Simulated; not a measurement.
**SnAs: what relativity and spin–orbit coupling change**

```xyz
2
Lattice="0.0000 2.8769 2.8769 2.8769 0.0000 2.8769 2.8769 2.8769 0.0000" Properties=species:S:1:pos:R:3 pbc="T T T"
Sn    2.8769    2.8769    2.8769
As    0.0000    0.0000    0.0000
```

Atom numbers follow the list: Sn1, As2.

The cell is the one relaxed in the Materials Project (mp-2182), not relaxed further here; entries there can be hypothetical.

One fixed cell is solved with PBE by all-electron LAPW under different relativistic treatments. Pressure is positive in compression.

The runs use a Γ-centred 11×11×11 k mesh, Fermi–Dirac smearing of 0.03 eV, basis error target 1 meV/atom, no spin polarisation.

```tsv
setting	P (GPa)
scalar-relativistic	1.75
non-relativistic	?
with spin–orbit coupling	1.75
scalar-relativistic, point nuclei	1.75
```

(1) Fill in "P (GPa)" for the row "non-relativistic".

Results:

(1) 1.91.

Timing: 4 timed runs behind this (inputs of 2 atoms) took 14 s to 2.7 min of wall time each, on one thread (processor not recorded). The program was a development build.
